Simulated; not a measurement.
## Calculated with an electronic-structure code: ZnS, settings compared

Launch command:

```bash
dft run input.yaml --threads 1 --pin off --max-ram 2560MiB --backend cpu --events-out ev --progress --plain --runs-dir out
```

The input file (plane waves):

```yaml
crystal:
  lattice:
    - [0.0, 2.738027, 2.738027]
    - [2.738027, 0.0, 2.738027]
    - [2.738027, 2.738027, 0.0]
  atoms:
    - { symbol: Zn, position: [0.0, 0.0, 0.0] }
    - { symbol: S, position: [0.25, 0.25, 0.25] }
  symmetry: { tolerance: 0.0003 }
kpoints:
  mp_grid: { grid: [6, 6, 6], shift: [0, 0, 0] }
magnetization:
  spin_polarized: false
scf:
  occupations: { method: fermi_dirac }
hamiltonian:
  pseudopotentials: { kind: paw }
  xc: pbe
basis:
  ecutwfc: 420
output:
  forces: true
  stress: true
  eigenvalues: true
  write_density: true
  write_potential: true
  elf: true
  volumetric_format: npy
relax:
  max_steps: 40
  cell: {}
```

Origin of the cell: a database entry, scaled a little.

The smearing width isn't typed, so it takes its default of 0.1 eV.

Output of this run (shortened):

```
SCF iter   1: F=—  HF=-4222.728412 eV  Δρ=5.17e-4  dr2=1.40e-4
SCF iter   2: F=—  HF=-4222.728694 eV  Δρ=4.49e-4  dr2=3.88e-5
SCF iter   3: F=—  HF=-4222.728729 eV  Δρ=1.53e-4  dr2=6.01e-6
SCF iter   4: F=—  HF=-4222.728736 eV  Δρ=6.37e-5  dr2=8.14e-7
SCF iter   5: F=—  HF=-4222.728739 eV  Δρ=3.19e-5  dr2=3.18e-7
SCF iter   6: F=-4222.728739 eV  HF=-4222.728739 eV  Δρ=3.22e-6  dr2=1.99e-9
relax step   1: F+E_penalty+E_count = -4222.728739 eV  Δ(F+E_penalty+E_count) = +0.000e0 eV  max|allowed force component| = 1.943e-16 eV/Å  Δτ_max = 0.0000 Å  P = -1.176 GPa  Ω = 41.053 Å³  ( […]
relax step   2: F+E_penalty+E_count = -4222.731099 eV  Δ(F+E_penalty+E_count) = -2.360e-3 eV  max|allowed force component| = 7.170e-17 eV/Å  Δτ_max = 0.0000 Å  P = -0.502 GPa  Ω = 40.635 Å³ […]
relax step   3: F+E_penalty+E_count = -4222.731688 eV  Δ(F+E_penalty+E_count) = -5.883e-4 eV  max|allowed force component| = 7.864e-17 eV/Å  Δτ_max = 0.0000 Å  P = +0.016 GPa  Ω = 40.328 Å³ […]
relax step   4: F+E_penalty+E_count = -4222.731376 eV  Δ(F+E_penalty+E_count) = +3.114e-4 eV  max|allowed force component| = 5.782e-17 eV/Å  Δτ_max = 0.0000 Å  P = +0.017 GPa  Ω = 40.328 Å³  stress off target by 1.67e-2 GPa […]
SCF 4 converged in 6 iterations: F = -4222.731376 eV  dr2 = 1.15e-12
basis re-selected at this cell: Δ(F+E_penalty+E_count) = +3.114e-4 eV, ΔP = +0.000 GPa vs the last step (what re-selecting the basis moved, of the pressure what is left beyond the Pulay corre […]
SCF converged after 6 iterations
Free energy (F): -4222.731376 eV
Harris-Foulkes:  -4222.731376 eV  (|F-HF|=3.64e-12)
Internal energy: -4222.731374 eV  (E = F + TS)
E sigma→0 (E₀):  -4222.731375 eV
Entropy (-TS):   -0.000002 eV (-0.001 meV/atom)
Fermi energy:    6.593540 eV
--- Per-component energies (eV) ---
  E_band       = 1.359066
  E_kinetic    = 237.819522
  E_local      = -2055.231807  (includes V_loc(G=0)·N_el)
  E_nonlocal   = 642.911336
  E_hartree    = 858.901676
  E_xc         = -234.112829
  E_vxc        = -139.167179  (∫ρ·V_xc dr)
  E_paw        = -2428.764798  (= ΣΔE_a)
  E_vpaw       = -402.775805  (= ΣTr[D̂ρ^β])
  E_aug_tail   = -0.000347  (compensation charges beyond the density's cutoff)
  E_ewald      = -1244.254128
  E_smearing   = -0.000002  (= −TS)
  Σ components = -4222.731376   (vs F -4222.731376, Δ=0.00e0)
--- Forces (eV/Å), atoms counted from 1 ---
  atom   1  Zn     0.000000    -0.000000    -0.000000
  atom   2  S     -0.000000     0.000000     0.000000
  max |Σ_I F_I| component: 3.70e-17 eV/Å
--- Stress (GPa, compression-positive) ---
        0.016701      -0.000000      -0.000000
       -0.000000       0.016701       0.000000
       -0.000000       0.000000       0.016701
  P = ⅓ Tr σ = 0.0167 GPa (0.167 kbar)
--- Relaxed structure (3 steps of the walk, 3 accepted, 1 SCFs on fresh bases) ---
  F+E_penalty+E_count = -4222.731376 eV   max|allowed force component| = 5.782e-17 eV/Å   (the final SCF, on the basis selected at the relaxed cell)
  cell:  # Å, volume = 40.3280 Å³
    - [0.0, 2.721816, 2.721816]
    - [2.721816, 0.0, 2.721816]
    - [2.721816, 2.721816, 0.0]
  atoms:
    - { symbol: Zn, position: [0.0, 0.0, 0.0] }
    - { symbol: S, position: [0.25, 0.25, 0.25] }
```

The same input was run again with these changes:

1. `scf.occupations.method` fermi_dirac → methfessel_paxton; `scf.occupations.width` default → 0.05
2. `scf.mixing.preconditioner` default → ldos; `scf.n_extra_bands` default → 2
3. `basis.ecutwfc` 420 → "14.7 Ry"; typed moments: none
4. `scf.occupations` { method: fermi_dirac } → { method: methfessel_paxton, width: 2.0 }; `scf.max_iter` default → 75

```
 run        end  SCF iterations  volume (Å³/atom)  max force component (eV/Å)  moment (μB)  ΔE(σ→0) (meV/atom)
base  converged              21             20.16                       0.000            –                   0
   1  converged              21             20.16                       0.000            –                0.00
   2  converged              23             20.16                       0.000            –                0.00
   3  converged             124             20.09                       0.000            –             3390.07
   4  converged              26             19.86                       0.000            –               30.20
```

Energies are compared only where functional, datasets, charge and starting cell are the same.

Not properties of the system: run 3 (too coarse or loose: `basis.ecutwfc` = "14.7 Ry"), run 4 (a smearing of electronvolts).

Caveats of the base run: the relaxation held the start's symmetry, so the end may be a saddle point.

Run 3: the cutoff lies below the datasets' advice.
Run 4: the k mesh is coarse if the cell is a metal; wide smearing.

Time of the base run: 4.1 s on 1 thread of Arm Neoverse V2, on a shared host, peak memory 0.29 GiB, from the program's own first density.
